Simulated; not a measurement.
NbRu:

```xyz
2
Lattice="3.1840 0.0000 0.0000 0.0000 3.1840 0.0000 0.0000 0.0000 3.1840" Properties=species:S:1:pos:R:3 pbc="T T T"
Ru    1.5920    1.5920    1.5920
Nb    0.0000    0.0000    0.0000
```

Base run:

- Program: an electronic-structure code
- Functional: LDA
- Potentials or basis: all-electron LAPW, scalar-relativistic
- Cutoff: 247 eV
- Density cutoff: 987 eV
- Basis error allowed: 0.001 eV/atom
- k mesh: 8 × 8 × 8
- Occupations: fermi-dirac, width 0.05 eV
- Spin: no spin polarisation

Its results: pressure -14.1 GPa.

Problem. The run is repeated on the same cell with these changes: functional from LDA to r2SCAN. What comes out?

Solution. Pressure -5.2 GPa.

Not every run made on this cell is shown here.

Cost: of two timed runs behind this (inputs of 2 atoms), the shorter needed 18 s of wall time and the longer 24 s, on one thread of Arm Neoverse V2. The hosts were shared, and the program was a development build.
